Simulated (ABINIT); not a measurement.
# YbSi2 (P6/mmm) in ABINIT: further runs

Aim: see how the results for YbSi2 move with the level of theory and the settings. Levels: PBEsol, LDA. Tasks: band structure.

Program: ABINIT 10.8.3 (patched build). These are calculated values, not measurements. Logs are shortened: lines on timing, memory, paths and dates and some standing lists are left out, and cuts for length are marked. The log counts tension as positive stress, the text compression.

## 1. The crystal as given

Symmetry: P6/mmm, No. 191, hexagonal system. The conventional cell has a = 3.771 Å, b = 3.771 Å, c = 4.098 Å, α = 90.00°, β = 90.00°, γ = 120.00°. Yb (site symmetry 6/mmm) has 12 Si at 2.99 Å as nearest neighbours. Si (site symmetry -6m2) has 3 Si at 2.18 Å as nearest neighbours.

## 2. Band structure, PBEsol, collinear spin, ferromagnetic start

run.abi

```
# Datasets: ground state, then fixed potential
ndtset 2

# Pseudopotentials
pp_dirpath "./"
pseudos "Yb.GGA_PBE-JTH.xml, Si.GGA_PBE-JTH.xml"

# Structure
acell 3*1.0 Angstrom
rprim
     3.7710000000     0.0000000000     0.0000000000
    -1.8855000000     3.2657817977     0.0000000000
     0.0000000000     0.0000000000     4.0980000000
ntypat 2
znucl 70 14
natom 3
typat 1 2 2
xred
     0.0000000000     0.0000000000     0.0000000000
     0.6666666667     0.3333333333     0.5000000000
     0.3333333333     0.6666666667     0.5000000000

# Plane-wave basis
ecut 20.0
pawecutdg 40.0
pawxcdev 0

# Exchange and correlation
ixc -116133

# Bands and occupations
occopt 3
tsmear 0.00183747

# Spin
nsppol 2
spinat
     0.0000000000     0.0000000000     1.0000000000
     0.0000000000     0.0000000000     0.0000000000
     0.0000000000     0.0000000000     0.0000000000

# SCF cycle
nstep 100

# Output
iomode 3
prtwf 0
prteig 0
prtebands 0
prtden1 1
prtvha1 1
prtvclmb1 1
prtpot1 1

# Dataset 1
kptopt1 1
ngkpt1 8 8 7
nshiftk1 1
shiftk1 0.0 0.0 0.0
nband1 24
tolvrs1 1.0e-9

# Dataset 2: bands along G-M-K-G-A-L-H-A
iscf2 -2
getden2 1
nband2 30
nbdbuf2 4
tolwfr2 1.0e-11
kptopt2 -7
ndivsm2 6
prteig2 1
prtvol2 -3
kptbounds2
     0.0000000000     0.0000000000     0.0000000000
     0.5000000000     0.0000000000     0.0000000000
     0.3333333333     0.3333333333     0.0000000000
     0.0000000000     0.0000000000     0.0000000000
     0.0000000000     0.0000000000     0.5000000000
     0.5000000000     0.0000000000     0.5000000000
     0.3333333333     0.3333333333     0.5000000000
     0.0000000000     0.0000000000     0.5000000000
```

Potentials or basis: JTH PAW PBE v2.0.

On the command line:

```bash
abinit run.abi > log 2>&1
```

run.abo:

```text
.Version 10.8.3 of ABINIT
 DATASET    1 : space group P6/m m m (#191); Bravais hP (primitive hexag.)
================================================================================
 Values of the parameters that define the memory need for DATASET  1.
     intxc =       0    ionmov =       0      iscf =      17    lmnmax =      32
     lnmax =       8     mgfft =      32  mpssoang =       4    mqgrid =    3001
     natom =       3  nloc_mem =       2    nspden =       2   nspinor =       1
    nsppol =       2      nsym =      24    n1xccc =       1    ntypat =       2
    occopt =       3   xclevel =       2
       mpw =        1472          nfft =       28800          nkpt =          40
 PAW method is used; the additional fine FFT grid is defined by:
   mgfftf=        48    nfftf =     97200
================================================================================
================================================================================

 DATASET    2 : space group P6/m m m (#191); Bravais hP (primitive hexag.)
================================================================================
 Values of the parameters that define the memory need for DATASET  2.
     intxc =       0    ionmov =       0      iscf =      -2    lmnmax =      32
     lnmax =       8     mgfft =      32  mpssoang =       4    mqgrid =    3001
     natom =       3  nloc_mem =       2    nspden =       2   nspinor =       1
    nsppol =       2      nsym =      24    n1xccc =       1    ntypat =       2
    occopt =       3   xclevel =       2
       mpw =        1476          nfft =       28800          nkpt =          65
 PAW method is used; the additional fine FFT grid is defined by:
   mgfftf=        48    nfftf =     97200
================================================================================
================================================================================

--------------------------------------------------------------------------------
------------- Echo of variables that govern the present computation ------------
--------------------------------------------------------------------------------
 -outvars: echo values of preprocessed input variables --------
            acell      1.8897261259E+00  1.8897261259E+00  1.8897261259E+00 Bohr
              amu      1.73040000E+02  2.80855000E+01
             ecut      2.00000000E+01 Hartree
           getden1          0
           getden2          1
             iscf1         17
             iscf2         -2
              ixc     -116133
           jdtset        1    2
           kptopt1          1
           kptopt2         -7
         kptrlatt        8    0    0      0    8    0      0    0    7
          kptrlen1     5.42086836E+01
          kptrlen2     3.00000000E+01
            natom           3
            nband1         24
            nband2         30
           nbdbuf1          0
           nbdbuf2          4
           ndtset           2
           ndivsm1          0
           ndivsm2          6
            ngfft          30      30      32
          ngfftdg          45      45      48
             nkpt1         40
             nkpt2         65
           nspden           2
           nsppol           2
            nstep         100
             nsym          24
           ntypat           2
           occopt           3
        pawecutdg      4.00000000E+01 Hartree
         pawxcdev           0
[... 1641 lines left out ...]
 ------------------------------------------------------------------------------------------------------------
 Radius=ratsph(iatom), smearing ratsm=  0.0000. Diff(up-dn)=approximate z local magnetic moment.
    Atom    Radius    up_density   dn_density  Total(up+dn)  Diff(up-dn)
    1 Yb   2.50225    10.982795    10.982795     21.965589    -0.000000
    2 Si   1.90945     0.832831     0.832831      1.665662     0.000000
    3 Si   1.90945     0.832831     0.832831      1.665662     0.000000
 ------------------------------------------------------------------------------------------------------------
  Sum:                12.648457    12.648457     25.296914     0.000000
 Total magnetization (from the atomic spheres):                0.000000
 Total magnetization (exact up - dn):                          0.000000

================================================================================

 ----iterations are completed or convergence reached----

 Mean square residual over all n,k,spin=   78.917E-13; max=  99.976E-13
 reduced coordinates (array xred) for    3 atoms
       0.000000000000      0.000000000000      0.000000000000
       0.666666666667      0.333333333333      0.500000000000
       0.333333333333      0.666666666667      0.500000000000

 cartesian coordinates (angstrom) at end:
    1      0.00000000000000     0.00000000000000     0.00000000000000
    2      1.88550000000000     1.08859393256667     2.04900000000000
    3     -0.00000000000000     2.17718786513333     2.04900000000000
 length scales=  1.889726125908  1.889726125908  1.889726125908 bohr
              =  1.000000000000  1.000000000000  1.000000000000 angstroms
 Eigenvalues (hartree) for nkpt=  65  k points, SPIN UP:
 kpt#   1, nband= 30, wtk=  1.00000, kpt=  0.0000  0.0000  0.0000 (reduced coord)
  -1.63744   -0.62316   -0.61304   -0.61304   -0.22510    0.14477    0.14477    0.14635
   0.19974    0.22920    0.23051    0.23051    0.23502    0.23502    0.24303    0.24424
   0.30388    0.32641    0.32641    0.40728    0.40728    0.43164    0.43637    0.43637
   0.49999    0.56154    0.56154    0.75772    0.76192    0.93196
 kpt#   2, nband= 30, wtk=  1.00000, kpt=  0.0500  0.0000  0.0000 (reduced coord)
  -1.63743   -0.62312   -0.61330   -0.61309   -0.22371    0.13631    0.14351    0.14627
   0.20111    0.22987    0.23105    0.23169    0.23492    0.23508    0.24292    0.24422
   0.30896    0.32233    0.32856    0.40475    0.40627    0.43446    0.43880    0.44133
   0.48862    0.56587    0.57880    0.75736    0.76566    0.92162
 kpt#   3, nband= 30, wtk=  1.00000, kpt=  0.1000  0.0000  0.0000 (reduced coord)
  -1.63741   -0.62300   -0.61404   -0.61326   -0.21957    0.11576    0.14005    0.14607
   0.20488    0.22900    0.23239    0.23462    0.23519    0.23524    0.24260    0.24417
   0.30349    0.33393    0.33497    0.39799    0.40095    0.43139    0.44601    0.46306
   0.47378    0.57800    0.61346    0.75567    0.77628    0.89715
 kpt#   4, nband= 30, wtk=  1.00000, kpt=  0.1500  0.0000  0.0000 (reduced coord)
  -1.63737   -0.62281   -0.61520   -0.61351   -0.21276    0.08978    0.13513    0.14588
[... 293 lines left out ...]
 kpt#  63, nband= 30, wtk=  1.00000, kpt=  0.0556  0.0556  0.5000 (reduced coord)
  -1.63734   -0.62815   -0.61353   -0.61288   -0.18273    0.01774    0.13292    0.14899
   0.23216    0.23515    0.23757    0.23773    0.23835    0.23836    0.24370    0.26660
   0.26856    0.30010    0.33048    0.35110    0.38851    0.45405    0.51683    0.59120
   0.61591    0.62388    0.65344    0.69582    0.70060    0.76568
 kpt#  64, nband= 30, wtk=  1.00000, kpt=  0.0278  0.0278  0.5000 (reduced coord)
  -1.63736   -0.62836   -0.61290   -0.61273   -0.18494    0.01293    0.15398    0.15905
   0.23322    0.23572    0.23772    0.23776    0.24019    0.24034    0.24411    0.25535
   0.25536    0.31661    0.32565    0.33155    0.38564    0.43117    0.50783    0.61250
   0.62533    0.64877    0.67247    0.67268    0.69532    0.74842
 kpt#  65, nband= 30, wtk=  1.00000, kpt=  0.0000  0.0000  0.5000 (reduced coord)
  -1.63737   -0.62843   -0.61268   -0.61268   -0.18567    0.01131    0.16293    0.16293
   0.23381    0.23588    0.23777    0.23777    0.24425    0.24531    0.24531    0.24569
   0.24569    0.32400    0.32400    0.32468    0.38466    0.42166    0.50476    0.62584
   0.62584    0.65870    0.67422    0.68167    0.68167    0.73964
 Eigenvalues (hartree) for nkpt=  65  k points, SPIN DOWN:
 kpt#   1, nband= 30, wtk=  1.00000, kpt=  0.0000  0.0000  0.0000 (reduced coord)
  -1.63744   -0.62316   -0.61304   -0.61304   -0.22510    0.14477    0.14477    0.14635
   0.19974    0.22920    0.23051    0.23051    0.23502    0.23502    0.24303    0.24424
   0.30388    0.32641    0.32641    0.40728    0.40728    0.43164    0.43637    0.43637
   0.49999    0.56154    0.56154    0.75772    0.76192    0.93196
 kpt#   2, nband= 30, wtk=  1.00000, kpt=  0.0500  0.0000  0.0000 (reduced coord)
  -1.63743   -0.62312   -0.61330   -0.61309   -0.22371    0.13631    0.14351    0.14627
   0.20111    0.22987    0.23105    0.23169    0.23492    0.23508    0.24292    0.24422
   0.30896    0.32233    0.32856    0.40475    0.40627    0.43446    0.43880    0.44133
   0.48862    0.56587    0.57880    0.75736    0.76566    0.92162
 kpt#   3, nband= 30, wtk=  1.00000, kpt=  0.1000  0.0000  0.0000 (reduced coord)
  -1.63741   -0.62300   -0.61404   -0.61326   -0.21957    0.11576    0.14005    0.14607
   0.20488    0.22900    0.23239    0.23462    0.23519    0.23524    0.24260    0.24417
   0.30349    0.33393    0.33497    0.39799    0.40095    0.43139    0.44601    0.46306
   0.47378    0.57800    0.61346    0.75567    0.77628    0.89715
 kpt#   4, nband= 30, wtk=  1.00000, kpt=  0.1500  0.0000  0.0000 (reduced coord)
  -1.63737   -0.62281   -0.61520   -0.61351   -0.21276    0.08978    0.13513    0.14588
[... 294 lines left out ...]
  -1.63734   -0.62815   -0.61353   -0.61288   -0.18273    0.01774    0.13292    0.14899
   0.23216    0.23515    0.23757    0.23773    0.23835    0.23836    0.24370    0.26660
   0.26856    0.30010    0.33048    0.35110    0.38851    0.45405    0.51683    0.59120
   0.61591    0.62388    0.65344    0.69582    0.70060    0.76568
 kpt#  64, nband= 30, wtk=  1.00000, kpt=  0.0278  0.0278  0.5000 (reduced coord)
  -1.63736   -0.62836   -0.61290   -0.61273   -0.18494    0.01293    0.15398    0.15905
   0.23322    0.23572    0.23772    0.23776    0.24019    0.24034    0.24411    0.25535
   0.25536    0.31661    0.32565    0.33155    0.38564    0.43117    0.50783    0.61250
   0.62533    0.64877    0.67247    0.67268    0.69532    0.74842
 kpt#  65, nband= 30, wtk=  1.00000, kpt=  0.0000  0.0000  0.5000 (reduced coord)
  -1.63737   -0.62843   -0.61268   -0.61268   -0.18567    0.01131    0.16293    0.16293
   0.23381    0.23588    0.23777    0.23777    0.24425    0.24531    0.24531    0.24569
   0.24569    0.32400    0.32400    0.32468    0.38466    0.42166    0.50476    0.62584
   0.62584    0.65870    0.67422    0.68167    0.68167    0.73964

== END DATASET(S) ==============================================================
================================================================================

 -outvars: echo values of variables after computation  --------
            acell      1.8897261259E+00  1.8897261259E+00  1.8897261259E+00 Bohr
           etotal1    -2.5589228721E+02
            fcart1     2.5190249946E-29  1.4543597587E-29 -0.0000000000E+00
                      -5.0380499891E-29  1.4543597587E-29 -0.0000000000E+00
                       2.5190249946E-29 -2.9087195174E-29 -0.0000000000E+00
            rprim      3.7710000000E+00  0.0000000000E+00  0.0000000000E+00
                      -1.8855000000E+00  3.2657817977E+00  0.0000000000E+00
                       0.0000000000E+00  0.0000000000E+00  4.0980000000E+00
           strten1    -6.7041083730E-04 -6.7041083780E-04  9.5302454441E-05
                       0.0000000000E+00  0.0000000000E+00  0.0000000000E+00
           xangst      0.0000000000E+00  0.0000000000E+00  0.0000000000E+00
                       1.8855000000E+00  1.0885939326E+00  2.0490000000E+00
                      -9.6772804182E-17  2.1771878651E+00  2.0490000000E+00
             xred      0.0000000000E+00  0.0000000000E+00  0.0000000000E+00
                       6.6666666667E-01  3.3333333333E-01  5.0000000000E-01
                       3.3333333333E-01  6.6666666667E-01  5.0000000000E-01
 Calculation completed.
```

It took 16 min on 1 thread of Arm Neoverse V2, shared host; peak memory 0.25 GiB.

What came out:

| Quantity | Value |
| --- | --- |
| Free energy | -6963.1839 eV |
| Pressure | 12.2 GPa |
| Band gap on the k mesh | none (metal or under the smearing width) |
| Net moment | 0.00 μB per cell |
| Valence electrons inside the program's atomic spheres | Yb 21.97; Si 1.67 |

Levels at the corners of the path, in eV from the Fermi level:
Spin up:
| point | band 13 | band 14 | band 15 | band 16 | band 17 | band 18 | band 19 | band 20 |
| --- | --- | --- | --- | --- | --- | --- | --- | --- |
| Γ | -0.78 | -0.78 | -0.56 | -0.53 | 1.10 | 1.71 | 1.71 | 3.91 |
| M | -0.70 | -0.68 | -0.57 | -0.53 | 1.03 | 2.18 | 2.56 | 3.45 |
| K | -0.65 | -0.61 | -0.61 | -0.56 | 1.79 | 1.79 | 2.51 | 5.26 |
| Γ | -0.78 | -0.78 | -0.56 | -0.53 | 1.10 | 1.71 | 1.71 | 3.91 |
| A | -0.53 | -0.50 | -0.50 | -0.49 | -0.49 | 1.64 | 1.64 | 1.66 |
| L | -0.72 | -0.70 | -0.63 | -0.55 | 0.33 | 3.28 | 5.05 | 5.61 |
| H | -0.73 | -0.73 | -0.71 | -0.56 | 1.09 | 4.38 | 4.38 | 4.65 |
| A | -0.53 | -0.50 | -0.50 | -0.49 | -0.49 | 1.64 | 1.64 | 1.66 |
Spin down:
| point | band 14 | band 15 | band 16 | band 17 | band 18 | band 19 |
| --- | --- | --- | --- | --- | --- | --- |
| Γ | -0.78 | -0.56 | -0.53 | 1.10 | 1.71 | 1.71 |
| M | -0.68 | -0.57 | -0.53 | 1.03 | 2.18 | 2.56 |
| K | -0.61 | -0.61 | -0.56 | 1.79 | 1.79 | 2.51 |
| Γ | -0.78 | -0.56 | -0.53 | 1.10 | 1.71 | 1.71 |
| A | -0.50 | -0.50 | -0.49 | -0.49 | 1.64 | 1.64 |
| L | -0.70 | -0.63 | -0.55 | 0.33 | 3.28 | 5.05 |
| H | -0.73 | -0.71 | -0.56 | 1.09 | 4.38 | 4.38 |
| A | -0.50 | -0.50 | -0.49 | -0.49 | 1.64 | 1.64 |

Caveat: small starting moments can end in a higher magnetic state in this program; the PAW data sets were made with another functional, which shifts forces and pressure a little; spin-orbit coupling is left out, which moves the levels of the heavy elements; without U or exact exchange the f levels are misplaced, which can close gaps and shift moments and volumes. The state reached can hang on the start; a lower one may exist.

## 3. Band structure, LDA, collinear spin, ferromagnetic start

Edit run.abi of step 2 so:

```diff
@@ -5,3 +5,3 @@
 pp_dirpath "./"
-pseudos "Yb.GGA_PBE-JTH.xml, Si.GGA_PBE-JTH.xml"
+pseudos "Yb.LDA_PW-JTH.xml, Si.LDA_PW-JTH.xml"
 
@@ -25,6 +25,5 @@
 pawecutdg 40.0
-pawxcdev 0
 
 # Exchange and correlation
-ixc -116133
+ixc 7
```

Potentials or basis: JTH PAW LDA v2.0.

On the command line:

```bash
abinit run.abi > log 2>&1
```

Run time: 11 min. Hardware: 1 thread of Arm Neoverse V2, shared host; peak memory 0.19 GiB.

Results (log left out):

```yaml
Free_energy: -6977.8703 eV
Pressure: 9.0 GPa
Band_gap_on_the_k_mesh: none (metal or under the smearing width)
Net_moment: 0.00 μB per cell
Valence_electrons_inside_the_program's_atomic_spheres: Yb 21.99; Si 1.68
```

Stress tensor (GPa, compression positive):
```
16.13  0.00  0.00
 0.00 16.13  0.00
 0.00  0.00 -5.27
```

Levels at the corners of the path, in eV from the Fermi level:
Spin up:
| point | band 13 | band 14 | band 15 | band 16 | band 17 | band 18 | band 19 | band 20 |
| --- | --- | --- | --- | --- | --- | --- | --- | --- |
| Γ | -0.79 | -0.79 | -0.57 | -0.54 | 1.04 | 1.74 | 1.74 | 3.87 |
| M | -0.71 | -0.70 | -0.59 | -0.54 | 1.05 | 2.17 | 2.53 | 3.53 |
| K | -0.66 | -0.62 | -0.62 | -0.58 | 1.80 | 1.80 | 2.51 | 5.33 |
| Γ | -0.79 | -0.79 | -0.57 | -0.54 | 1.04 | 1.74 | 1.74 | 3.87 |
| A | -0.54 | -0.51 | -0.51 | -0.47 | -0.47 | 1.57 | 1.63 | 1.63 |
| L | -0.73 | -0.71 | -0.65 | -0.57 | 0.34 | 3.25 | 5.12 | 5.56 |
| H | -0.75 | -0.75 | -0.73 | -0.58 | 1.09 | 4.33 | 4.33 | 4.70 |
| A | -0.54 | -0.51 | -0.51 | -0.47 | -0.47 | 1.57 | 1.63 | 1.63 |
Spin down:
```tsv
point	band 13	band 14	band 15	band 16	band 17	band 18	band 19	band 20
Γ	-0.79	-0.79	-0.57	-0.54	1.04	1.74	1.74	3.87
M	-0.71	-0.70	-0.59	-0.54	1.05	2.17	2.53	3.53
K	-0.66	-0.62	-0.62	-0.58	1.80	1.80	2.51	5.33
Γ	-0.79	-0.79	-0.57	-0.54	1.04	1.74	1.74	3.87
A	-0.54	-0.51	-0.51	-0.47	-0.47	1.57	1.63	1.63
L	-0.73	-0.71	-0.65	-0.57	0.34	3.25	5.12	5.56
H	-0.75	-0.75	-0.73	-0.58	1.09	4.33	4.33	4.70
A	-0.54	-0.51	-0.51	-0.47	-0.47	1.57	1.63	1.63
```

Caveat: small starting moments can end in a higher magnetic state in this program; spin-orbit coupling is left out, which moves the levels of the heavy elements; without U or exact exchange the f levels are misplaced, which can close gaps and shift moments and volumes. The state reached can hang on the start; a lower one may exist.
